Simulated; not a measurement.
# Zn3As2O6: gradients and densities at the nuclei

Wanted: quadrupolar parameters for every site of Zn3As2O6, with a sense of how robust they are. The cell is a computed entry of the Materials Project. Planned: a single point, then r2SCAN.

Method: DFT, PBE, plane-wave PAW, default files, scalar-relativistic, as far as a step names no other.

**1. Starting point**

The structure is orthorhombic, space group Pbam (No. 55). The conventional cell has a = 6.137 Å, b = 14.388 Å, c = 7.830 Å, α = 90.00°, β = 90.00°, γ = 90.00°. Around Zn (site symmetry 2) lie 4 O at 1.94 to 1.98 Å. Zn (site symmetry 1) is surrounded by 4 O at 1.95 to 1.98 Å. As (site symmetry m) is surrounded by 3 O at 1.77 to 1.78 Å. As (site symmetry m) is surrounded by 3 O at 1.78 Å. O (site symmetry 1) has 1 As at 1.78 Å and 2 Zn at 1.94 to 1.96 Å as nearest neighbours. Around O (site symmetry 1) lie 1 As at 1.78 Å and 2 Zn at 1.95 to 1.96 Å. O (site symmetry m) is surrounded by 1 As at 1.78 Å and 2 Zn at 1.98 Å. O (site symmetry m) has 1 As at 1.77 Å and 2 Zn at 1.98 Å as nearest neighbours.

As a file:

```
Zn As O
1.0
     6.13677    0.00000    0.00000
     0.00000   14.38836    0.00000
     0.00000    0.00000    7.83003
Zn As O
12 8 24
Direct
  0.00000 0.50000 0.68539
  0.50000 0.00000 0.31461
  0.00000 0.50000 0.31461
  0.50000 0.00000 0.68539
  0.43638 0.22196 0.21482
  0.93638 0.27804 0.78518
  0.56362 0.77804 0.21482
  0.06362 0.72196 0.78518
  0.93638 0.27804 0.21482
  0.43638 0.22196 0.78518
  0.06362 0.72196 0.21482
  0.56362 0.77804 0.78518
  0.08836 0.12571 0.50000
  0.58836 0.37429 0.50000
  0.91164 0.87429 0.50000
  0.41164 0.62571 0.50000
  0.77582 0.09738 0.00000
  0.27582 0.40262 0.00000
  0.22418 0.90262 0.00000
  0.72418 0.59738 0.00000
  0.41156 0.89602 0.82623
  0.91156 0.60398 0.17377
  0.58844 0.10398 0.82623
  0.08844 0.39602 0.17377
  0.58844 0.10398 0.17377
  0.08844 0.39602 0.82623
  0.41156 0.89602 0.17377
  0.91156 0.60398 0.82623
  0.34455 0.69970 0.67494
  0.84455 0.80030 0.32506
  0.65545 0.30030 0.67494
  0.15545 0.19970 0.32506
  0.65545 0.30030 0.32506
  0.15545 0.19970 0.67494
  0.34455 0.69970 0.32506
  0.84455 0.80030 0.67494
  0.83855 0.21822 0.00000
  0.33855 0.28178 0.00000
  0.16145 0.78178 0.00000
  0.66145 0.71822 0.00000
  0.66714 0.93960 0.50000
  0.16714 0.56040 0.50000
  0.33286 0.06040 0.50000
  0.83286 0.43960 0.50000
```

**2. First run, atoms as given**

The input, input.yaml:

```yaml
crystal:
  lattice:
    - [6.13676814, 0.0, 0.0]
    - [0.0, 14.38836457, 0.0]
    - [0.0, 0.0, 7.83003351]
  atoms:
    - { symbol: Zn, position: [0.0, 0.5, 0.68539374] }
    - { symbol: Zn, position: [0.5, 0.0, 0.31460626] }
    - { symbol: Zn, position: [0.0, 0.5, 0.31460626] }
    - { symbol: Zn, position: [0.5, 0.0, 0.68539374] }
    - { symbol: Zn, position: [0.43637771, 0.22196345, 0.21481802] }
    - { symbol: Zn, position: [0.93637771, 0.27803655, 0.78518198] }
    - { symbol: Zn, position: [0.56362229, 0.77803655, 0.21481802] }
    - { symbol: Zn, position: [0.06362229, 0.72196345, 0.78518198] }
    - { symbol: Zn, position: [0.93637771, 0.27803655, 0.21481802] }
    - { symbol: Zn, position: [0.43637771, 0.22196345, 0.78518198] }
    - { symbol: Zn, position: [0.06362229, 0.72196345, 0.21481802] }
    - { symbol: Zn, position: [0.56362229, 0.77803655, 0.78518198] }
    - { symbol: As, position: [0.08835754, 0.12570988, 0.5] }
    - { symbol: As, position: [0.58835754, 0.37429012, 0.5] }
    - { symbol: As, position: [0.91164246, 0.87429012, 0.5] }
    - { symbol: As, position: [0.41164246, 0.62570988, 0.5] }
    - { symbol: As, position: [0.77582239, 0.09738276, 0.0] }
    - { symbol: As, position: [0.27582239, 0.40261724, 0.0] }
    - { symbol: As, position: [0.22417761, 0.90261724, 0.0] }
    - { symbol: As, position: [0.72417761, 0.59738276, 0.0] }
    - { symbol: O, position: [0.41155543, 0.89601833, 0.82623019] }
    - { symbol: O, position: [0.91155543, 0.60398167, 0.17376981] }
    - { symbol: O, position: [0.58844457, 0.10398167, 0.82623019] }
    - { symbol: O, position: [0.08844457, 0.39601833, 0.17376981] }
    - { symbol: O, position: [0.58844457, 0.10398167, 0.17376981] }
    - { symbol: O, position: [0.08844457, 0.39601833, 0.82623019] }
    - { symbol: O, position: [0.41155543, 0.89601833, 0.17376981] }
    - { symbol: O, position: [0.91155543, 0.60398167, 0.82623019] }
    - { symbol: O, position: [0.34455375, 0.69970277, 0.67494433] }
    - { symbol: O, position: [0.84455375, 0.80029723, 0.32505567] }
    - { symbol: O, position: [0.65544625, 0.30029723, 0.67494433] }
    - { symbol: O, position: [0.15544625, 0.19970277, 0.32505567] }
    - { symbol: O, position: [0.65544625, 0.30029723, 0.32505567] }
    - { symbol: O, position: [0.15544625, 0.19970277, 0.67494433] }
    - { symbol: O, position: [0.34455375, 0.69970277, 0.32505567] }
    - { symbol: O, position: [0.84455375, 0.80029723, 0.67494433] }
    - { symbol: O, position: [0.83854978, 0.21821717, 0.0] }
    - { symbol: O, position: [0.33854978, 0.28178283, 0.0] }
    - { symbol: O, position: [0.16145022, 0.78178283, 0.0] }
    - { symbol: O, position: [0.66145022, 0.71821717, 0.0] }
    - { symbol: O, position: [0.66714008, 0.93960398, 0.5] }
    - { symbol: O, position: [0.16714008, 0.56039602, 0.5] }
    - { symbol: O, position: [0.33285992, 0.06039602, 0.5] }
    - { symbol: O, position: [0.83285992, 0.43960398, 0.5] }
kpoints:
  mp_grid: { grid: [4, 2, 3] }
scf:
  occupations: { method: fermi_dirac, width: 0.02 }
hamiltonian:
  xc: pbe
  pseudopotentials: { kind: paw }
output:
  forces: true
  stress: true
  populations: true
  efg:
    quadrupole_moments_barn: { Zn: 0.122, As: 0.311, O: -0.02558 }
    contact_densities: true
```

The run is started by

```console
dft run input.yaml --threads 1 --pin off --max-ram 3072MiB --backend cpu --events-out ev --progress --plain --runs-dir out
```

What it wrote:

```text
Warning: RAYON_NUM_THREADS=1 ignored (pool sized by the plan → 1); use --threads N
Engine: dft, x86_64-unknown-linux-gnu
Pseudopotentials: kind: paw
Pseudopotential: Zn, paw, valence charge 12, recommended cutoff 420 eV (normal), Zn.paw
Pseudopotential: As, paw, valence charge 15, recommended cutoff 420 eV (normal), As.paw
Pseudopotential: O, paw, valence charge 6, recommended cutoff 420 eV (normal), O.paw
Functional definition: PBE
  parameter kappa = 0.804
  parameter beta = 0.06672455060314922
  exchange = pbe_x(kappa = kappa, mu = beta*pi^2/3)
  correlation = pbe_c(beta = beta)
Crystal: 44 atoms, lattice volume = 691.377 Å³
Basis set: ecut = 420 eV, 13475 PW (Γ), exchange–correlation on 90×200×108 points (8 copies of the dense FFT grid, shifted against one another)
Bands: 248, of which v1, the nominal top of the filled ones, is band 204 counted from 1 (203 counted from 0)
Symmetry: 8 space group operations
Space group: Pbam (ITA 55), of the structure as read, at distance tolerance 8.8e-5 Å
k-points: 12 of 24
Non-local potential: Zn, projectors of the file, l = 0: 2, l = 1: 2, l = 2: 3, l = 3: 1
Non-local potential: As, projectors of the file, l = 0: 2, l = 1: 2, l = 2: 3, l = 3: 1
Non-local potential: O, projectors of the file, l = 0: 2, l = 1: 2, l = 2: 1
PAW form: soft (Blöchl's): semilocal exchange-correlation on the pseudo side does not see the compensation charge
PAW one-centre angular grid: Zn, 590 points (default); XC on 64 Gauss nodes
PAW one-centre angular grid: As, 590 points (default); XC on 64 Gauss nodes
PAW one-centre angular grid: O, 110 points (default); XC on 64 Gauss nodes
Initial density: superposition of atomic densities (neutral atoms: chi_scale 0, normalization atom), corrected by the library's trained network
Initial wavefunctions: pseudopotential atomic-orbital guess
Functional: x = pbe(κ = 0.804, μ = 0.2195149727645171), c = pbe(β = 0.06672455060314922)
SCF iter   1: F=—  HF=-92296.596410 eV  |F-HF|=—  |Δ(HF+E_count)|=         —  Δρ=1.95e-3  dr2=1.74e-2  ethr=1.77e-3  ⟨swp⟩=6.0  Hψ=12086  notcnv=0  defer=8
preconditioner: auto → Resta (q_TF=auto, 2.499 Å⁻¹)  ε∞=5.2  [insulator: Δε(μ)=3.587 eV  Ē_g=12.543 eV  σ=0.020 eV  W_gap=1.00  n_scr=176 (ndim 8)  ℏωp=25.6 eV  f_vac=0.215  D(μ)=0.00/eV (n_scr^D=0)  ε∞_Penn≈5.2]
SCF iter   2: F=—  HF=-92296.599821 eV  |F-HF|=—  |Δ(HF+E_count)|=   3.41e-3  Δρ=1.08e-3  dr2=5.37e-3  ethr=4.26e-6  ⟨swp⟩=2.5  Hψ=5128  notcnv=0  defer=461
SCF iter   3: F=—  HF=-92296.604856 eV  |F-HF|=—  |Δ(HF+E_count)|=   5.04e-3  Δρ=5.45e-4  dr2=1.70e-3  ethr=1.32e-6  ⟨swp⟩=2.0  Hψ=4684  notcnv=0  defer=461
SCF iter   4: F=—  HF=-92296.604739 eV  |F-HF|=—  |Δ(HF+E_count)|=   1.17e-4  Δρ=1.29e-4  dr2=1.50e-4  ethr=4.16e-7  ⟨swp⟩=2.0  Hψ=4297  notcnv=0  defer=461
SCF iter   5: F=—  HF=-92296.604994 eV  |F-HF|=—  |Δ(HF+E_count)|=   2.55e-4  Δρ=9.80e-5  dr2=6.12e-5  ethr=3.66e-8  ⟨swp⟩=2.0  Hψ=4434  notcnv=0  defer=461
SCF iter   6: F=—  HF=-92296.604749 eV  |F-HF|=—  |Δ(HF+E_count)|=   2.45e-4  Δρ=3.34e-5  dr2=8.97e-6  ethr=1.50e-8  ⟨swp⟩=2.0  Hψ=4193  notcnv=0  defer=461
SCF iter   7: F=—  HF=-92296.604757 eV  |F-HF|=—  |Δ(HF+E_count)|=   8.13e-6  Δρ=1.38e-5  dr2=1.83e-6  ethr=2.20e-9  ⟨swp⟩=2.0  Hψ=4961  notcnv=0  defer=461
SCF iter   8: F=—  HF=-92296.604759 eV  |F-HF|=—  |Δ(HF+E_count)|=   1.85e-6  Δρ=9.00e-6  dr2=5.82e-7  ethr=4.48e-10  ⟨swp⟩=2.0  Hψ=4961  notcnv=0  defer=461
SCF iter   9: F=-92296.604759 eV  HF=-92296.604759 eV  |F-HF|=1.11e-8  |Δ(HF+E_count)|=   1.76e-7  Δρ=3.45e-6  dr2=8.51e-8  ethr=2.45e-11  ⟨swp⟩=8.1  Hψ=14402  notcnv=0
SCF 1 converged in 9 iterations: F = -92296.604759 eV  dr2 = 8.51e-8
SCF converged after 9 iterations
Free energy (F): -92296.604759 eV
Harris-Foulkes:  -92296.604759 eV  (|F-HF|=1.11e-8)
Internal energy: -92296.604759 eV  (E = F + TS)
E sigma→0 (E₀):  -92296.604759 eV
Fermi energy:    6.571994 eV
--- Per-component energies (eV) ---
[... 14 lines left out ...]
--- Forces (eV/Å), atoms counted from 1 ---
  atom   1  Zn    -0.00000000     0.00000000     0.04822601
  atom   2  Zn     0.00000000     0.00000000    -0.04822601
  atom   3  Zn     0.00000000     0.00000000    -0.04822601
  atom   4  Zn    -0.00000000     0.00000000     0.04822601
  atom   5  Zn    -0.02326722    -0.00806890     0.05150958
  atom   6  Zn    -0.02326722     0.00806890    -0.05150958
[... 38 lines left out ...]
  max |Σ_I F_I| component: 1.39e-16 eV/Å
--- Stress (GPa, compression-positive) ---
        3.873076      -0.000000       0.000000
       -0.000000       4.134553       0.000000
        0.000000       0.000000       4.654498
  P = ⅓ Tr σ = 4.2207 GPa (42.207 kbar)
--- PAW observables at the nuclei: V_zz in 10²¹ V/m², potentials from the cell's mean, atoms counted from 1 ---
  atom   1  Zn V_zz =    +6.949701   η = 0.0267   by run symmetry: allowed   C_q = +20.5012 MHz
            electrostatic potential = -3941.372994 V   contact ρ = 166588.763372 e/Å³
  atom   2  Zn V_zz =    +6.949701   η = 0.0267   by run symmetry: allowed   C_q = +20.5012 MHz
            electrostatic potential = -3941.372994 V   contact ρ = 166588.763372 e/Å³
  atom   3  Zn V_zz =    +6.949701   η = 0.0267   by run symmetry: allowed   C_q = +20.5012 MHz
            electrostatic potential = -3941.372994 V   contact ρ = 166588.763372 e/Å³
  atom   4  Zn V_zz =    +6.949701   η = 0.0267   by run symmetry: allowed   C_q = +20.5012 MHz
            electrostatic potential = -3941.372994 V   contact ρ = 166588.763372 e/Å³
  atom   5  Zn V_zz =    -2.388268   η = 0.8493   by run symmetry: allowed   C_q = -7.0453 MHz
            electrostatic potential = -3941.502078 V   contact ρ = 166588.608496 e/Å³
  atom   6  Zn V_zz =    -2.388268   η = 0.8493   by run symmetry: allowed   C_q = -7.0453 MHz
            electrostatic potential = -3941.502078 V   contact ρ = 166588.608496 e/Å³
  atom   7  Zn V_zz =    -2.388268   η = 0.8493   by run symmetry: allowed   C_q = -7.0453 MHz
            electrostatic potential = -3941.502078 V   contact ρ = 166588.608496 e/Å³
  atom   8  Zn V_zz =    -2.388268   η = 0.8493   by run symmetry: allowed   C_q = -7.0453 MHz
            electrostatic potential = -3941.502078 V   contact ρ = 166588.608496 e/Å³
  atom   9  Zn V_zz =    -2.388268   η = 0.8493   by run symmetry: allowed   C_q = -7.0453 MHz
            electrostatic potential = -3941.502078 V   contact ρ = 166588.608496 e/Å³
  atom  10  Zn V_zz =    -2.388268   η = 0.8493   by run symmetry: allowed   C_q = -7.0453 MHz
            electrostatic potential = -3941.502078 V   contact ρ = 166588.608496 e/Å³
  atom  11  Zn V_zz =    -2.388268   η = 0.8493   by run symmetry: allowed   C_q = -7.0453 MHz
            electrostatic potential = -3941.502078 V   contact ρ = 166588.608496 e/Å³
  atom  12  Zn V_zz =    -2.388268   η = 0.8493   by run symmetry: allowed   C_q = -7.0453 MHz
            electrostatic potential = -3941.502078 V   contact ρ = 166588.608496 e/Å³
  atom  13  As V_zz =   -24.340998   η = 0.0265   by run symmetry: allowed   C_q = -183.0430 MHz
            electrostatic potential = -4510.868620 V   contact ρ = 235515.092066 e/Å³
  atom  14  As V_zz =   -24.340998   η = 0.0265   by run symmetry: allowed   C_q = -183.0430 MHz
            electrostatic potential = -4510.868620 V   contact ρ = 235515.092066 e/Å³
  atom  15  As V_zz =   -24.340998   η = 0.0265   by run symmetry: allowed   C_q = -183.0430 MHz
            electrostatic potential = -4510.868620 V   contact ρ = 235515.092066 e/Å³
  atom  16  As V_zz =   -24.340998   η = 0.0265   by run symmetry: allowed   C_q = -183.0430 MHz
            electrostatic potential = -4510.868620 V   contact ρ = 235515.092066 e/Å³
  atom  17  As V_zz =   -24.773310   η = 0.0226   by run symmetry: allowed   C_q = -186.2940 MHz
            electrostatic potential = -4510.774330 V   contact ρ = 235515.142713 e/Å³
  atom  18  As V_zz =   -24.773310   η = 0.0226   by run symmetry: allowed   C_q = -186.2940 MHz
            electrostatic potential = -4510.774330 V   contact ρ = 235515.142713 e/Å³
  atom  19  As V_zz =   -24.773310   η = 0.0226   by run symmetry: allowed   C_q = -186.2940 MHz
            electrostatic potential = -4510.774330 V   contact ρ = 235515.142713 e/Å³
  atom  20  As V_zz =   -24.773310   η = 0.0226   by run symmetry: allowed   C_q = -186.2940 MHz
            electrostatic potential = -4510.774330 V   contact ρ = 235515.142713 e/Å³
  atom  21  O  V_zz =    -8.913329   η = 0.8235   by run symmetry: allowed   C_q = +5.5131 MHz
            electrostatic potential = -620.427227 V   contact ρ = 2157.243058 e/Å³
  atom  22  O  V_zz =    -8.913329   η = 0.8235   by run symmetry: allowed   C_q = +5.5131 MHz
            electrostatic potential = -620.427227 V   contact ρ = 2157.243058 e/Å³
  atom  23  O  V_zz =    -8.913329   η = 0.8235   by run symmetry: allowed   C_q = +5.5131 MHz
            electrostatic potential = -620.427227 V   contact ρ = 2157.243058 e/Å³
  atom  24  O  V_zz =    -8.913329   η = 0.8235   by run symmetry: allowed   C_q = +5.5131 MHz
            electrostatic potential = -620.427227 V   contact ρ = 2157.243058 e/Å³
  atom  25  O  V_zz =    -8.913329   η = 0.8235   by run symmetry: allowed   C_q = +5.5131 MHz
            electrostatic potential = -620.427227 V   contact ρ = 2157.243058 e/Å³
  atom  26  O  V_zz =    -8.913329   η = 0.8235   by run symmetry: allowed   C_q = +5.5131 MHz
            electrostatic potential = -620.427227 V   contact ρ = 2157.243058 e/Å³
  atom  27  O  V_zz =    -8.913329   η = 0.8235   by run symmetry: allowed   C_q = +5.5131 MHz
            electrostatic potential = -620.427227 V   contact ρ = 2157.243058 e/Å³
  atom  28  O  V_zz =    -8.913329   η = 0.8235   by run symmetry: allowed   C_q = +5.5131 MHz
            electrostatic potential = -620.427227 V   contact ρ = 2157.243058 e/Å³
  atom  29  O  V_zz =    -8.961222   η = 0.8884   by run symmetry: allowed   C_q = +5.5427 MHz
            electrostatic potential = -620.539750 V   contact ρ = 2157.242792 e/Å³
  atom  30  O  V_zz =    -8.961222   η = 0.8884   by run symmetry: allowed   C_q = +5.5427 MHz
            electrostatic potential = -620.539750 V   contact ρ = 2157.242792 e/Å³
  atom  31  O  V_zz =    -8.961222   η = 0.8884   by run symmetry: allowed   C_q = +5.5427 MHz
            electrostatic potential = -620.539750 V   contact ρ = 2157.242792 e/Å³
  atom  32  O  V_zz =    -8.961222   η = 0.8884   by run symmetry: allowed   C_q = +5.5427 MHz
            electrostatic potential = -620.539750 V   contact ρ = 2157.242792 e/Å³
  atom  33  O  V_zz =    -8.961222   η = 0.8884   by run symmetry: allowed   C_q = +5.5427 MHz
            electrostatic potential = -620.539750 V   contact ρ = 2157.242792 e/Å³
  atom  34  O  V_zz =    -8.961222   η = 0.8884   by run symmetry: allowed   C_q = +5.5427 MHz
            electrostatic potential = -620.539750 V   contact ρ = 2157.242792 e/Å³
  atom  35  O  V_zz =    -8.961222   η = 0.8884   by run symmetry: allowed   C_q = +5.5427 MHz
            electrostatic potential = -620.539750 V   contact ρ = 2157.242792 e/Å³
  atom  36  O  V_zz =    -8.961222   η = 0.8884   by run symmetry: allowed   C_q = +5.5427 MHz
            electrostatic potential = -620.539750 V   contact ρ = 2157.242792 e/Å³
  atom  37  O  V_zz =    -8.869919   η = 0.9337   by run symmetry: allowed   C_q = +5.4862 MHz
            electrostatic potential = -620.535246 V   contact ρ = 2157.418715 e/Å³
  atom  38  O  V_zz =    -8.869919   η = 0.9337   by run symmetry: allowed   C_q = +5.4862 MHz
            electrostatic potential = -620.535246 V   contact ρ = 2157.418715 e/Å³
  atom  39  O  V_zz =    -8.869919   η = 0.9337   by run symmetry: allowed   C_q = +5.4862 MHz
            electrostatic potential = -620.535246 V   contact ρ = 2157.418715 e/Å³
  atom  40  O  V_zz =    -8.869919   η = 0.9337   by run symmetry: allowed   C_q = +5.4862 MHz
            electrostatic potential = -620.535246 V   contact ρ = 2157.418715 e/Å³
  atom  41  O  V_zz =    +9.370241   η = 0.9326   by run symmetry: allowed   C_q = -5.7957 MHz
            electrostatic potential = -620.564824 V   contact ρ = 2157.093971 e/Å³
  atom  42  O  V_zz =    +9.370241   η = 0.9326   by run symmetry: allowed   C_q = -5.7957 MHz
            electrostatic potential = -620.564824 V   contact ρ = 2157.093971 e/Å³
  atom  43  O  V_zz =    +9.370241   η = 0.9326   by run symmetry: allowed   C_q = -5.7957 MHz
            electrostatic potential = -620.564824 V   contact ρ = 2157.093971 e/Å³
  atom  44  O  V_zz =    +9.370241   η = 0.9326   by run symmetry: allowed   C_q = -5.7957 MHz
            electrostatic potential = -620.564824 V   contact ρ = 2157.093971 e/Å³
--- Band table (eV; the first three rows and the last of 12) ---
[... 4 lines left out ...]
--- Löwdin populations: 44 sites ---
  site symbol       q [e]
[... 44 lines left out ...]
  spilling = 0.007582 (of n_electrons = 408.000000)
```

Wall time 70 s (1 thread of an x86-64 CPU, shared host); peak memory 2.2 GiB.

At the end: gap on the mesh 3.59 eV, largest force 0.594 eV/Å, pressure 4.2 GPa.

The printed gradients, by site:

| site | atoms | first shell | V_zz (10²¹ V/m²) | η | C_Q (MHz) |
| --- | --- | --- | --- | --- | --- |
| Zn1 | 1, 2, 3, 4 | 4 O at 1.94–1.98 Å | 6.95 | 0.03 | 20.5 (⁶⁷Zn) |
| Zn5 | 5, 6, 7, 8, … | 4 O at 1.95–1.98 Å; also 3 O at 2.99–3.31 Å | -2.39 | 0.85 | -7.05 (⁶⁷Zn) |
| As13 | 13, 14, 15, 16 | 3 O at 1.77–1.78 Å | -24.3 | 0.03 | -183 (⁷⁵As) |
| As17 | 17, 18, 19, 20 | 3 O at 1.78 Å | -24.8 | 0.02 | -186 (⁷⁵As) |
| O21 | 21, 22, 23, 24, … | 1 As at 1.78 Å, 2 Zn at 1.94–1.96 Å; also 1 Zn at 3.31 Å | -8.91 | 0.82 | 5.51 (¹⁷O) |
| O29 | 29, 30, 31, 32, … | 1 As at 1.78 Å, 2 Zn at 1.95–1.96 Å | -8.96 | 0.89 | 5.54 (¹⁷O) |
| O37 | 37, 38, 39, 40 | 1 As at 1.78 Å, 2 Zn at 1.98 Å; also 2 Zn at 2.99 Å | -8.87 | 0.93 | 5.49 (¹⁷O) |
| O41 | 41, 42, 43, 44 | 1 As at 1.77 Å, 2 Zn at 1.98 Å; also 2 Zn at 3.29 Å | 9.37 | 0.93 | -5.80 (¹⁷O) |

Conventions: |V_zz| ≥ |V_yy| ≥ |V_xx|, η = (V_xx − V_yy)/V_zz, C_Q = eQV_zz/h. Nuclear quadrupole moments: year-2017 set (Pyykkö).

Direction of the V_zz axis (Cartesian unit vector):

| site | atom | x | y | z |
| --- | --- | --- | --- | --- |
| Zn1 | 1 | 0.99 | 0.12 | 0.00 |
| Zn5 | 5 | 0.94 | 0.29 | 0.21 |
| As13 | 13 | 0.90 | 0.44 | 0.00 |
| As17 | 17 | -0.69 | 0.72 | 0.00 |
| O21 | 21 | 0.72 | 0.27 | 0.64 |
| O29 | 29 | -0.22 | 0.72 | -0.65 |

(Continued in part 2 of 2.)
